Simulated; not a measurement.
Input and command of a calculation (plane waves; scalar-relativistic PAW potentials unless the input names others):

```yaml
crystal:
  lattice:
    - [0.0, 2.6022420391, 2.6022420391]
    - [2.6022420391, 0.0, 2.6022420391]
    - [2.6022420391, 2.6022420391, 0.0]
  atoms:
    - { symbol: Ga, position: [0.0, 0.0, 0.0] }
    - { symbol: P, position: [0.75, 0.75, 0.75] }
basis:
  ecutwfc: "80 eV"
kpoints:
  mp_grid: { grid: [10, 10, 10] }
hamiltonian:
  xc: pbesol
scf:
  occupations: { method: fixed }
  max_iter: 60
output:
  forces: true
  eigenvalues: true
  stress: true
```

```bash
dft run input.yaml --threads 1 --pin off --max-ram 3072MiB --backend cpu --events-out ev --progress --plain --runs-dir out
```

Abridged log:
```
Basis set: ecut = 80 eV, 59 PW (Γ), exchange–correlation on 24×24×24 points (8 copies of the dense FFT grid, shifted against one another)
Bands: 13, of which v1, the nominal top of the filled ones, is band 9 counted from 1 (8 counted from 0)
Symmetry: 24 space group operations
k-points: 47 of 1000 (time reversal used)
SCF iter   1: F=—  HF=-4334.343798 eV  |F-HF|=—  |Δ(HF+E_count)|=         —  Δρ=1.22e0  dr2=2.90e2  ethr=1.77e-3  ⟨swp⟩=4.3  Hψ=2745  notcnv=0  defer=84
SCF iter   2: F=—  HF=-4177.389589 eV  |F-HF|=—  |Δ(HF+E_count)|=    1.57e2  Δρ=3.91e-1  dr2=3.38e1  ethr=1.77e-3  ⟨swp⟩=4.0  Hψ=2300  notcnv=0  defer=77
SCF iter   3: F=—  HF=-4161.121208 eV  |F-HF|=—  |Δ(HF+E_count)|=    1.63e1  Δρ=1.25e-1  dr2=2.20e0  ethr=1.77e-3  ⟨swp⟩=3.8  Hψ=1805  notcnv=0  defer=67
SCF iter   4: F=—  HF=-4158.594325 eV  |F-HF|=—  |Δ(HF+E_count)|=    2.53e0  Δρ=2.73e-2  dr2=1.34e-1  ethr=1.77e-3  ⟨swp⟩=2.0  Hψ=1528  notcnv=0  defer=70
SCF iter   5: F=—  HF=-4158.503248 eV  |F-HF|=—  |Δ(HF+E_count)|=   9.11e-2  Δρ=4.77e-3  dr2=5.49e-3  ethr=7.44e-4  ⟨swp⟩=1.1  Hψ=994  notcnv=0  defer=69
SCF iter   6: F=—  HF=-4158.501213 eV  |F-HF|=—  |Δ(HF+E_count)|=   2.03e-3  Δρ=4.34e-4  dr2=1.08e-4  ethr=3.05e-5  ⟨swp⟩=2.0  Hψ=902  notcnv=0  defer=86
SCF iter   7: F=—  HF=-4158.501180 eV  |F-HF|=—  |Δ(HF+E_count)|=   3.35e-5  Δρ=4.69e-5  dr2=1.21e-6  ethr=6.00e-7  ⟨swp⟩=2.0  Hψ=730  notcnv=0  defer=32
SCF iter   8: F=—  HF=-4158.499481 eV  |F-HF|=—  |Δ(HF+E_count)|=   1.70e-3  Δρ=5.59e-5  dr2=1.36e-6  ethr=5.56e-10  ⟨swp⟩=6.8  Hψ=3384  notcnv=0
SCF iter   9: F=—  HF=-4158.499480 eV  |F-HF|=—  |Δ(HF+E_count)|=   1.99e-7  Δρ=3.80e-5  dr2=5.89e-7  ethr=6.74e-9  ⟨swp⟩=1.0  Hψ=611  notcnv=0
SCF iter  10: F=—  HF=-4158.499480 eV  |F-HF|=—  |Δ(HF+E_count)|=   1.05e-7  Δρ=1.65e-5  dr2=1.18e-7  ethr=3.27e-9  ⟨swp⟩=1.0  Hψ=611  notcnv=0
SCF iter  11: F=-4158.499480 eV  HF=-4158.499480 eV  |F-HF|=3.89e-10  |Δ(HF+E_count)|=   2.96e-8  Δρ=1.12e-6  dr2=5.49e-10  ethr=5.56e-10  ⟨swp⟩=3.1  Hψ=1650  notcnv=0
SCF 1 converged in 11 iterations: F = -4158.499480 eV  dr2 = 5.49e-10
SCF converged after 11 iterations
Free energy (F): -4158.499480 eV
Harris-Foulkes:  -4158.499480 eV  (|F-HF|=3.89e-10)
Internal energy: -4158.499480 eV  (E = F + TS)
E sigma→0 (E₀):  -4158.499480 eV
Fermi energy:    4.871467 eV
--- Forces (eV/Å), atoms counted from 1 ---
  atom   1  Ga     0.00000000     0.00000000     0.00000000
  atom   2  P      0.00000000     0.00000000     0.00000000
--- Stress (GPa, compression-positive) ---
     -115.432403       0.000000       0.000000
        0.000000    -115.432403       0.000000
        0.000000       0.000000    -115.432403
  P = ⅓ Tr σ = -115.4324 GPa (-1154.324 kbar)
```

Problem. Find the fault.

Solution. The fault is a cutoff far too low (basis.ecutwfc: 420 → "80 eV", the first being the value of the sound run). Setting it back cures it. The log, from which this was withheld above, says: «Warning: basis.ecutwfc = 80 eV is below the records' recommended 420 eV, and the density's cutoff is lower with it unless basis.ecutrho_ratio is high enough to keep the records' density cutoff: compare with a run at a higher cutoff» The run converged all the same, with an energy at zero smearing 162.7 eV/atom above the reference's, pressure -115.43 GPa, largest force 0.000 eV/Å, gap on the mesh 0.43 eV, so convergence alone doesn't show that an input is right. A reference run on usual settings, whose relaxation ended at this geometry, converged, and the end of its own relaxation has pressure 14.99 GPa, largest force 0.000 eV/Å, gap on the mesh 1.19 eV (its cell was held, or driven to that pressure on purpose).

Time: 0.54 s on 1 thread of Intel(R) Xeon(R) 6975P-C (Granite Rapids), on a shared host, peak memory 0.3 GiB.